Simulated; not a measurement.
## K3NaP2O6F2: the gap from level to level

A database entry relaxed whole under r2SCAN at zero pressure (P-3m1, No. 164):

```
K Na P O F
1.0
     5.72993    0.00000    0.00000
    -2.86496    4.96226    0.00000
     0.00000    0.00000    7.34975
K Na P O F
3 1 2 6 2
Direct
  0.66667 0.33333 0.16827
  0.33333 0.66667 0.83173
  0.00000 0.00000 0.50000
  0.00000 0.00000 0.00000
  0.66667 0.33333 0.74461
  0.33333 0.66667 0.25539
  0.81433 0.18567 0.79379
  0.81433 0.62865 0.79379
  0.37135 0.18567 0.79379
  0.18567 0.81433 0.20621
  0.62865 0.81433 0.20621
  0.18567 0.37135 0.20621
  0.66667 0.33333 0.52287
  0.33333 0.66667 0.47713
```

Its volume is 14.93 Å³ an atom, -1.4 % against the entry's 15.14, a cell as deposited in COD (1975).

Single points on this cell with plane-wave PAW DFT (r2SCAN 500 eV, hybrids 420 eV; fermi-dirac occupations of width 0.020 eV; no moments): r2SCAN on a 6×6×4 Γ-centred mesh; HSE06 on a 6×6×2 Γ-centred mesh; PBE0 on a 6×6×2 Γ-centred mesh.

How do gap, pressure and charges move from level to level?

The runs give:

```csv
level,"gap (eV), or kind",pressure (GPa),Bader charge of K (e),Bader charge of Na (e),Bader charge of P (e),Bader charge of O (e),Bader charge of F (e)
r2SCAN,5.43,0.0,+0.88,+0.90,+3.85,-1.59,-0.86
HSE06,6.51,0.3,+0.88,+0.90,+3.84,-1.59,-0.86
PBE0,7.27,0.2,+0.89,+0.90,+3.84,-1.59,-0.86
```

Under r2SCAN the gap is 5.43 eV, over mesh and band path. HSE06 moves it by +1.07 eV and PBE0 by +1.84 eV; PBE0 keeps its exact exchange at long range, which widens the gap over HSE06's by 0.76 eV on their common mesh.

Caveats: the relaxation kept the start's symmetry; HSE06 is read on its mesh and at the zone's corners, PBE0 on its mesh alone; hybrid pressures are good to a few tenths of a GPa; pressure is positive in compression.

Cost: 4 timed runs behind this (inputs of 14 atoms) needed 24 s to 2.1 min of wall time each, on 4 threads of AMD EPYC 9R45 (Zen 5). Launch command: `dft run input.yaml --threads 4 --pin off --max-ram 10240MiB --backend cpu --events-out ev --progress --plain --runs-dir out`. The hosts were shared, and the program was a development build.
